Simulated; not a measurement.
## Li2HN: equation of state with PBE

Crystal: Li2HN.

```xyz
4
Lattice="1.8016 1.0401 3.0323 -1.8016 1.0401 3.0323 0.0000 -2.0803 3.0323" Properties=species:S:1:pos:R:3 pbc="T T T"
N     0.0000    0.0000    0.2272
Li    0.0000    0.0000    2.2993
Li    0.0000    0.0000    6.5298
H     0.0000    0.0000    8.2918
```

The cell comes from a database or a generator and needn't be the stable form of this composition.

```
Program             : unnamed code
Task                : equation of state
Functional          : PBE
Potentials or basis : built-in PAW
Cutoff              : 420 eV
Density cutoff      : 1680 eV
k mesh              : 9 × 9 × 9
Occupations         : fermi-dirac, width 0.05 eV
Spin                : no spin polarisation
```

The equilibrium volume is 8.44 Å³/atom. The bulk modulus at fixed shape and positions is 68 GPa and the pressure derivative of the bulk modulus is 3.8.

Energy against volume, from the lowest point:
```tsv
volume (Å³/atom)	energy (meV/atom)
8.012	4.80
8.182	1.54
8.353	0.02
8.523	0.00
8.694	1.40
8.864	4.07
9.035	7.90
```

All runs of the series together: 8.1 s on 2 threads of Intel(R) Xeon(R) Platinum 8488C (Sapphire Rapids), on a shared host.

Caveat: the cell was scaled at fixed shape and fractional positions, which overstates the stiffness of a crystal with free parameters, most of all of layers and chains.
